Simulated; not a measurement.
## Bi: the effect of functional

Bi:

```
Bi
1.0
     3.44145   -3.09024    0.00000
     3.44145    3.09024    0.00000
    -1.24320    0.00000    3.07147
Bi
2
Direct
  0.75306 0.75306 0.85738
  0.24694 0.24694 0.14262
```

This isn't the form of Bi at room conditions, which is rhombohedral.

The cell isn't the ideal one: volume scaled by 0.96.

Alike in all runs:

* Program: an electronic-structure code
* Task: single point
* Potentials or basis: all-electron LAPW, scalar-relativistic
* Cutoff: 197 eV (chosen from the basis error)
* Basis error allowed: 0.001 eV/atom
* k mesh: 6 × 6 × 9
* Occupations: fermi-dirac, width 0.05 eV
* Spin: no spin polarisation

Question: One run gave: pressure -0.5 GPa; largest force 0.01 eV/Å. Which functional did it use?
A. PBEsol
B. r2SCAN
C. LDA

Answer: A.

```csv
functional,pressure (GPa),largest force (eV/Å)
LDA,-1.8,0.03
PBEsol,-0.5,0.01
r2SCAN,1.4,0.09
```

Wall time of the runs with 2 atoms in the input: PBEsol single point, 34 s; LDA single point, 42 s; r2SCAN single point, 42 s. They ran on one thread of Intel Xeon at 2.7 GHz. This isn't a like-for-like benchmark. The hosts were shared, so the times are rough. The program was a development build.
